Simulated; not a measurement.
KCdF3 (Pm-3m) from a database structure, relaxed with r2SCAN, was run under altered settings. All numbers are computed, without spin polarisation but where a row says otherwise.

```yaml
crystal:
  lattice:
    - [4.38568, 0.00000, 0.00000]
    - [0.00000, 4.38568, 0.00000]
    - [0.00000, 0.00000, 4.38568]
  atoms:
    - { symbol: K, position: [0.00000, 0.00000, 0.00000] }
    - { symbol: Cd, position: [0.50000, 0.50000, 0.50000] }
    - { symbol: F, position: [0.00000, 0.50000, 0.50000] }
    - { symbol: F, position: [0.50000, 0.00000, 0.50000] }
    - { symbol: F, position: [0.50000, 0.50000, 0.00000] }
```

The base run's other keys:
```yaml
kpoints:
  mp_grid: { grid: [4, 4, 4] }
hamiltonian:
  xc: hse06
scf:
  occupations: { method: fixed }
  n_extra_bands: 5
```

It takes 13 iterations with 1647 plane waves at 420 eV and 10 k points, and leaves a mean stress of +1.19 GPa. The gap over this mesh is 5.110 eV. It ran on 4 threads of Intel(R) Xeon(R) Processor @ 2.50GHz (Skylake/Cascade Lake) (shared host).

Outcomes, with energy and stress as changes against the base:
```tsv
setting	outcome	ΔF (meV/atom)	Δ mean stress (GPa)	gap on the mesh (eV)	iterations	wall time
scf.exx.singularity: wigner_seitz	converged	0.0	0.0	5.110	13	30 s
PBE hybrid, exx coeff 1.5, omega 0.2078 1/Å	refused	–	–	–	–	0.06 s
scf.convergence.dr2_threshold: 0.0001	converged, warned	0.0	0.0	5.110	12	30 s
```
A dash marks a value that wasn't obtained or can't be compared. Stress is positive in compression. The base took 29 s.

- PBE hybrid, exx coeff 1.5, omega 0.2078 1/Å. It is rejected at once. Error: invalid value for `hamiltonian.xc.exx.coeff`: must be finite and in (0, 1]; got 1.5
- scf.convergence.dr2_threshold: 0.0001. It converges in 12 iterations against the base's 13. Even so loose a threshold leaves the results unchanged here, which can't be counted on. Warned: force scf threshold loose.

Within 1 meV an atom, 0.1 GPa and 0.005 eV of the base stay: scf.exx.singularity: wigner_seitz; scf.convergence.dr2_threshold: 0.0001.

Spin-orbit coupling is left out.

The meshes of the hybrids are coarse, so their gaps aren't converged to the digits shown.
